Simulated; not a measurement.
# InRh under changes of volume

One of the cells (16.323 Å³/atom); the others are scaled copies at fixed shape and fractional positions:

```xyz
2
Lattice="3.1960 0.0000 0.0000 0.0000 3.1960 0.0000 0.0000 0.0000 3.1960" Properties=species:S:1:pos:R:3 pbc="T T T"
In    1.5980    1.5980    1.5980
Rh    0.0000    0.0000    0.0000
```

```yaml
Program: an electronic-structure code
Functional: HSE06
Potentials_or_basis: built-in PAW
Cutoff: "420 eV (not typed: the program's choice for these potentials)"
k_mesh: 6 × 6 × 6
Occupations: fermi-dirac, width 0.05 eV
Spin: no spin polarisation
```

```csv
volume (Å³/atom),energy over the lowest point (meV/atom),pressure (GPa)
15.343,36.55,12.6
15.670,15.70,7.9
15.996,3.86,3.8
16.323,0.00,0.1
16.649,3.27,-3.2
16.976,12.77,-6.1
17.302,?,?
```

Q: What does the run at 17.302 Å³/atom give?

A: Energy over the lowest point 27.86 meV/atom; pressure -8.6 GPa.

Worked out: A Birch-Murnaghan fit of order 3 (a polynomial in V^(-2/3)) to the other rows has its minimum at 16.33 Å³/atom with B0 = V·E''(V) = 173 GPa and B' = 5.0. It gives 27.84 meV/atom at 17.302 Å³/atom, against the run's 27.86, and -dE/dV = -8.7 GPa, against -8.6.

Energies are extrapolated to zero smearing.

Caveats: the PAW data sets come from PBE, with cores solved anew for the run's functional, which leaves a small shift of forces and pressure; the thresholds are loose for stress.

Cost: 7 timed runs behind this (HSE06 single point; inputs of 2 atoms) needed 21 to 28 s of wall time each (median 24 s), on one NVIDIA H100 GPU, with 2 threads of AMD EPYC 7R13 (Zen 3). The hosts were shared, and the program was a development build.
